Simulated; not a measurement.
The system is EuGe3Rh.

```
Eu Rh Ge
1.0
    -2.20492    2.20492    5.03500
     2.20492   -2.20492    5.03500
     2.20492    2.20492   -5.03500
Eu Rh Ge
1 1 3
Direct
  0.00196 0.00196 0.00000
  0.34877 0.34877 0.00000
  0.58654 0.58654 0.00000
  0.74427 0.24427 0.50000
  0.24427 0.74427 0.50000
```

The cell is a database's computed one.

| Item | Value |
| --- | --- |
| Program | unnamed code |
| Task | relaxation of cell and atoms |
| Functional | revPBE |
| Potentials or basis | built-in PAW |
| Cutoff | 420 eV (not typed: the program's choice for these potentials) |
| k mesh | 9 × 9 × 9 |
| Occupations | fermi-dirac, width 0.05 eV |
| Spin | collinear spin, ferromagnetic start |
| Starting moments | [7.0, 0.6, 0.0, 0.0, 0.0] μB |

At the start: volume 19.58 Å³/atom.

Where does the relaxation end?

It ends after 5 steps and the volume is 20.36 Å³/atom (+4.0 %); space group I4mm (No. 107, to 0.05 Å); moment 6.75 μB per cell.

Step by step:
| step | energy change (eV) | largest force (eV/Å) | volume (Å³) |
| --- | --- | --- | --- |
| 1 | 0.0000 | 0.0847 | 97.91 |
| 2 | -0.0380 | 0.0381 | 102.52 |
| 3 | -0.0397 | 0.0105 | 101.86 |
| 4 | -0.0398 | 0.0021 | 101.80 |
| 5 | -0.0413 | 0.0018 | 101.80 |

Final structure:
```
CELL_PARAMETERS angstrom
-2.23382 2.23382 5.10049
2.23382 -2.23382 5.10049
2.23382 2.23382 -5.10049
ATOMIC_POSITIONS crystal
Eu 0.00211 0.00211 0.00000
Rh 0.34859 0.34859 0.00000
Ge 0.58577 0.58577 0.00000
Ge 0.74467 0.24467 0.50000
Ge 0.24467 0.74467 0.50000
```

Caveat: the plane-wave basis is chosen anew once the cell has moved, so the energies of steps on either side of that aren't comparable; without U or exact exchange the f levels are misplaced, which can close gaps and shift moments and volumes; the PAW data sets come from PBE, with cores solved anew for the run's functional, which leaves a small shift of forces and pressure.

The revPBE cell relaxation behind this (5 atoms in its input) took 1.7 min of wall time on 2 threads of AMD EPYC 9R45 (Zen 5), with a peak memory of 0.92 GiB. Launch command: `dft run input.yaml --threads 2 --pin off --max-ram 5632MiB --backend cpu --events-out ev --progress --plain --runs-dir out`. The host was shared, so the time is rough. The program was a development build.
